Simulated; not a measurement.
**BaAl₄ at several levels of theory**

One geometry, relaxed with PBE, and single points on it; plane waves with PAW potentials, scalar-relativistic unless the row names spin-orbit coupling. No spin polarisation. Meshes are on the primitive cell of 5 atoms. Gaps are the least over mesh and band path; pressure is positive in compression. Smearing is Gaussian, 0.10 eV.

```
Ba Al
1.0
    -2.28473    2.28473    5.66490
     2.28473   -2.28473    5.66490
     2.28473    2.28473   -5.66490
Ba Al
1 4
Direct
  0.00000 0.00000 0.00000
  0.25000 0.75000 0.50000
  0.75000 0.25000 0.50000
  0.38101 0.38101 0.00000
  0.61899 0.61899 0.00000
```

| level | cutoff (eV) | k mesh | gap (eV) | pressure (GPa) | rough cost with bands (core-min) |
| --- | --- | --- | --- | --- | --- |
| PBE | 420 | 12×12×12 | 0 | 0.0 | 2 |

**Question.** What do r2SCAN, PBE with spin-orbit coupling, LDA give on the same cell?

**Answer.**
```json
{"level": "r2SCAN", "cutoff (eV)": "500", "k mesh": "12×12×12", "gap (eV)": "0", "pressure (GPa)": "-0.1", "rough cost with bands (core-min)": "3"}
{"level": "PBE with spin-orbit coupling", "cutoff (eV)": "420", "k mesh": "12×12×12", "gap (eV)": "0", "pressure (GPa)": "0.0", "rough cost with bands (core-min)": "4"}
{"level": "LDA", "cutoff (eV)": "420", "k mesh": "12×12×12", "gap (eV)": "0", "pressure (GPa)": "-3.0", "rough cost with bands (core-min)": "1.9"}
```

Spin-orbit coupling is left out except in a row that names it, which matters for the bands of heavy elements.

Hardware used for the timed runs behind this: 2 threads of Arm Neoverse V2. The hosts were shared, and the program was a development build.
